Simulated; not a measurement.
Space group Pm-3m (No. 221). a = 5.608 Å, b = 5.608 Å, c = 5.608 Å, α = 90.00°, β = 90.00°, γ = 90.00°
```tsv
atom	site	symmetry	x	y	z
Cs	1a	m-3m	0.0000	0.0000	0.0000
Ge	1b	m-3m	0.5000	0.5000	0.5000
Br	3c	4/mm.m	0.5000	0.5000	0.0000
```

Equation of state of this CsGeBr3 structure (not necessarily the ground state), with shape and atoms relaxed at each volume where symmetry leaves them free. Level of theory: DFT PBE, scalar-relativistic, plane waves, PAW.

Plane waves to 420 eV, a k mesh through Γ of 6×6×6 on the computed 5-atom cell and Gaussian smearing (0.02 eV); no spin polarisation.

```
V (Å³/atom) E − E(largest V) (meV/atom) P (GPa) gap on mesh (eV)
     31.034                        25.74     3.91              0.11
     32.092                         4.10     2.68              0.30
     33.150                       -10.08     1.64              0.46
     34.208                       -17.96     0.77              0.62
     35.266                       -20.50     0.02              0.75
     36.324                       -18.51    -0.61              0.88
     37.382                       -12.71    -1.14              0.99
     38.793                         0.00    -1.72              1.12
```

Fit a third-order Birch–Murnaghan equation to E(V).

V0 = 35.30 Å³/atom, B0 = 23 GPa, B0' = 4.5.

Spin-orbit coupling is left out, which matters for the bands of heavy elements.

Symmetry holds off the tilts and polar distortions that many cubic perovskites undergo.

Wall-clock times with 5 atoms in the input, where recorded: PBE single point (7 runs), 3.8 to 4.8 s each on one thread of Intel Xeon Platinum 8488C (Sapphire Rapids); PBE cell relaxation, 31 s on one thread of Arm Neoverse V2. Launch command: `dft run input.yaml --threads 1 --pin off --max-ram 2560MiB --backend cpu --events-out ev --progress --plain --runs-dir out`. Each time covers all that its run computed. The hosts were shared with other jobs. The program was a development build.
